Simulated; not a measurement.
# Bands of Cu3Pd

```
Cu Pd
1.0
     3.69700    0.00000    0.00000
     0.00000    3.69700    0.00000
     0.00000    0.00000    3.65900
Cu Pd
3 1
Direct
  0.00000 0.50000 0.50000
  0.50000 0.00000 0.50000
  0.50000 0.50000 0.00000
  0.00000 0.00000 0.00000
```

Atom numbers follow the list: Cu1, Cu2, Cu3, Pd4.

The cell is COD entry 1525112, as deposited and not checked against the literature; nothing was relaxed.

Spin polarisation is left out, and whether a magnetic state lies lower isn't shown here.

Level of theory: DFT, PBE, all-electron LAPW, scalar-relativistic.

Sampling and basis: a Γ-centred 11×11×11 k mesh, Fermi–Dirac smearing of 0.05 eV, basis error target 1 meV/atom, no spin polarisation.

Points in fractions of the reciprocal vectors of this cell: Γ (0, 0, 0), X (0, 0.5, 0), M (0.5, 0.5, 0), Z (0, 0, 0.5), R (0, 0.5, 0.5), A (0.5, 0.5, 0.5). The path runs Γ–X–M–Γ–Z–R–A–Z–X. Energies are in eV from the Fermi level; (×n) counts levels within 4 meV of each other, which need not be degenerate by symmetry.

(1) Metal or insulator at this level of theory?

(2) Tabulate bands 40 to 46, counted from the lowest band of the run, along the path.

Results:

(1) No gap opens: metallic or semimetallic.

(2) 
| k (1/Å) | point | band 40 | band 41 | band 42 | band 43 | band 44 | band 45 | band 46 |
| --- | --- | --- | --- | --- | --- | --- | --- | --- |
| 0.00 | Γ | -0.43 | -0.38 | -0.38 | 2.01 | 2.01 | 2.22 | 8.24 |
| 0.12 |  | -0.55 | -0.50 | -0.38 | 1.68 | 2.21 | 2.42 | 8.25 |
| 0.24 |  | -0.79 | -0.74 | -0.38 | 0.90 | 2.74 | 2.93 | 8.24 |
| 0.36 |  | -1.00 | -0.97 | -0.39 | 0.00 | 3.43 | 3.62 | 8.22 |
| 0.49 |  | -1.15 | -1.04 | -0.75 | -0.39 | 4.23 | 4.42 | 8.17 |
| 0.61 |  | -1.20 | -1.15 | -1.11 | -0.40 | 5.10 | 5.29 | 8.12 |
| 0.73 |  | -1.43 | -1.15 | -1.15 | -0.40 | 6.03 | 6.22 | 8.01 |
| 0.85 | X | -1.51 | -1.17 | -1.15 | -0.40 | 6.93 | 7.09 | 7.12 |
| 0.97 |  | -1.49 | -1.17 | -1.16 | -0.46 | 6.18 | 6.34 | 7.24 |
| 1.09 |  | -1.30 | -1.23 | -1.10 | -0.61 | 4.98 | 5.22 | 7.53 |
| 1.21 |  | -1.31 | -1.03 | -0.93 | -0.83 | 3.86 | 4.06 | 7.83 |
| 1.34 |  | -1.40 | -1.08 | -0.74 | -0.69 | 2.88 | 2.98 | 8.23 |
| 1.46 |  | -1.49 | -1.32 | -0.43 | -0.42 | 2.07 | 2.07 | 8.71 |
| 1.58 |  | -1.57 | -1.51 | -0.14 | -0.13 | 1.38 | 1.46 | 9.18 |
| 1.70 | M | -1.60 | -1.60 | 0.02 | 0.02 | 1.08 | 1.20 | 9.43 |
| 1.87 |  | -1.53 | -1.47 | -0.45 | 0.09 | 1.17 | 2.00 | 8.82 |
| 2.04 |  | -1.36 | -1.25 | -0.97 | 0.30 | 1.25 | 3.58 | 7.46 |
| 2.21 |  | -1.27 | -1.17 | -1.01 | 0.62 | 1.38 | 5.50 | 6.03 |
| 2.39 |  | -1.14 | -0.98 | -0.77 | 1.03 | 1.54 | 4.69 | 7.61 |
| 2.56 |  | -0.99 | -0.79 | -0.56 | 1.47 | 1.73 | 3.52 | 8.52 |
| 2.73 |  | -0.68 | -0.55 | -0.43 | 1.84 | 1.92 | 2.61 | 8.51 |
| 2.90 | Γ | -0.43 | -0.38 | -0.38 | 2.01 | 2.01 | 2.22 | 8.24 |
| 3.02 |  | -0.51 | -0.51 | -0.43 | 1.88 | 2.22 | 2.22 | 8.25 |
| 3.15 |  | -0.77 | -0.77 | -0.43 | 1.07 | 2.75 | 2.75 | 8.22 |
| 3.27 |  | -1.02 | -0.98 | -0.44 | 0.15 | 3.46 | 3.46 | 8.17 |
| 3.39 |  | -1.17 | -1.06 | -0.65 | -0.44 | 4.28 | 4.28 | 8.11 |
| 3.51 |  | -1.17 | -1.15 | -1.13 | -0.45 | 5.16 | 5.16 | 8.05 |
| 3.64 |  | -1.40 | -1.19 | -1.17 | -0.45 | 6.10 | 6.10 | 8.01 |
| 3.76 | Z | -1.48 | -1.21 | -1.17 | -0.45 | 7.00 | 7.00 | 7.20 |
| 3.88 |  | -1.46 | -1.19 | -1.19 | -0.50 | 6.27 | 6.42 | 7.12 |
| 4.00 |  | -1.31 | -1.24 | -1.11 | -0.65 | 5.06 | 5.29 | 7.44 |
| 4.12 |  | -1.31 | -1.03 | -0.92 | -0.86 | 3.95 | 4.13 | 7.74 |
| 4.25 |  | -1.39 | -1.09 | -0.72 | -0.67 | 2.96 | 3.05 | 8.13 |
| 4.37 |  | -1.48 | -1.31 | -0.40 | -0.38 | 2.14 | 2.14 | 8.60 |
| 4.49 |  | -1.55 | -1.49 | -0.09 | -0.09 | 1.45 | 1.52 | 9.05 |
| 4.61 | R | -1.57 | -1.57 | 0.07 | 0.07 | 1.15 | 1.25 | 9.29 |
| 4.73 |  | -1.52 | -1.51 | 0.07 | 0.07 | 1.14 | 1.22 | 8.60 |
| 4.85 |  | -1.39 | -1.39 | 0.06 | 0.07 | 1.09 | 1.10 | 7.56 |
| 4.97 |  | -1.25 | -1.20 | 0.05 | 0.05 | 0.90 | 0.99 | 6.62 |
| 5.10 |  | -1.11 | -1.01 | 0.02 | 0.02 | 0.59 | 0.81 | 5.87 |
| 5.22 |  | -1.00 | -0.87 | -0.04 | -0.03 | 0.18 | 0.53 | 5.34 |
| 5.34 |  | -0.91 | -0.78 | -0.32 | -0.12 | -0.10 | 0.14 | 5.03 |
| 5.46 | A | -0.83 | -0.76 | -0.72 | -0.16 | -0.16 | -0.14 | 4.88 |
| 5.63 |  | -0.89 | -0.85 | -0.39 | -0.24 | 0.18 | 0.51 | 4.94 |
| 5.80 |  | -0.94 | -0.90 | -0.52 | -0.41 | 1.13 | 1.54 | 4.98 |
| 5.97 |  | -1.02 | -0.95 | -0.76 | -0.62 | 2.24 | 2.70 | 5.10 |
| 6.15 |  | -1.13 | -1.04 | -1.04 | -0.80 | 3.46 | 3.94 | 5.34 |
| 6.32 |  | -1.24 | -1.22 | -1.17 | -0.75 | 4.79 | 5.22 | 5.77 |
| 6.49 |  | -1.42 | -1.20 | -1.19 | -0.55 | 6.19 | 6.40 | 6.47 |
| 6.66 | Z | -1.48 | -1.21 | -1.17 | -0.45 | 7.00 | 7.00 | 7.20 |
| 6.83 |  | -1.34 | -1.19 | -1.16 | -0.50 | 5.49 | 6.20 | 7.20 |
| 7.01 |  | -1.21 | -1.21 | -0.65 | -0.59 | 3.65 | 5.57 | 6.89 |
| 7.18 |  | -1.21 | -1.14 | -0.84 | 0.48 | 2.00 | 5.24 | 6.70 |
| 7.35 |  | -1.20 | -1.14 | -0.83 | 0.43 | 2.08 | 5.22 | 6.72 |
| 7.52 |  | -1.20 | -1.20 | -0.61 | -0.61 | 3.75 | 5.53 | 6.95 |
| 7.70 |  | -1.36 | -1.17 | -1.14 | -0.46 | 5.60 | 6.13 | 7.30 |
| 7.87 | X | -1.51 | -1.17 | -1.15 | -0.40 | 6.93 | 7.09 | 7.12 |

Time and hardware: the run behind this (4 atoms in its input) took 3.4 min of wall time on one thread of Arm Neoverse V2, with a peak memory of 1.1 GiB. Launch command: `dft run input.yaml --threads 1 --pin off --max-ram 4096MiB --backend cpu --events-out ev --progress --plain --runs-dir out`. The host was shared, and the program was a development build.
